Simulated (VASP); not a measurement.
A run of VASP 6.6.1 is set up as follows.

Contents of INCAR:

```
ALGO = Normal
EDIFF = 1E-7
EDIFFG = -0.005
ENCUT = 600
GGA = PS
IBRION = 2
ISIF = 3
ISMEAR = 0
LASPH = T
LCHARG = F
LREAL = F
LWAVE = F
NELM = 60
NSW = 90
PREC = Accurate
SIGMA = 0.02
```

KPOINTS

```
k-points
0
Gamma
  10 10 8
```

Contents of POSCAR:

```
SnS
1.0
    2.0740000000     -5.7400000000      0.0000000000
    2.0740000000      5.7400000000      0.0000000000
    0.0000000000      0.0000000000      4.1770000000
Sn S
2 2
Direct
    0.8800000000      0.1200000000      0.2500000000
    0.1200000000      0.8800000000      0.7500000000
    0.6510000000      0.3490000000      0.2500000000
    0.3490000000      0.6510000000      0.7500000000
```

Potentials or basis: VASP PAW PBE potentials, release 64 (Sn_d, S).

Run with:

```console
$ cat potpaw_PBE.64/Sn_d/POTCAR potpaw_PBE.64/S/POTCAR > POTCAR
$ mpirun -np 1 vasp_std > vasp.out
```

What does it give for the relaxed volume?

23.07 Å³/atom.

What does it give for the space group after relaxing (to 0.05 Å)?

Cmcm (No. 63).

Step by step:
```csv
step,energy change (eV),largest force (eV/Å),pressure (GPa),volume (Å³)
1,0.0000,0.4848,-4.29,99.45
2,-0.0984,0.3392,1.91,90.18
3,-0.1121,0.2145,0.09,92.42
4,-0.1190,0.0572,0.06,92.14
5,-0.1190,0.0592,0.06,92.12
6,-0.1197,0.0536,0.02,92.21
7,-0.1211,0.0376,-0.11,92.49
8,-0.1208,0.0113,-0.38,93.05
9,-0.1215,0.0253,-0.25,92.73
10,-0.1219,0.0277,0.01,92.42
11,-0.1219,0.0283,0.02,92.41
12,-0.1220,0.0201,0.02,92.38
13,-0.1221,0.0057,0.02,92.31
14,-0.1222,0.0048,-0.01,92.33
15,-0.1222,0.0047,-0.02,92.34
16,-0.1222,0.0045,0.00,92.28
```

Caveat: the PAW data sets were made with another functional, which shifts forces and pressure a little.

Time and hardware: the PBEsol cell relaxation behind this (4 atoms in its input) took 47 min of wall time on one MPI rank of Intel Xeon 6975P-C (Granite Rapids). The host was shared with other jobs.
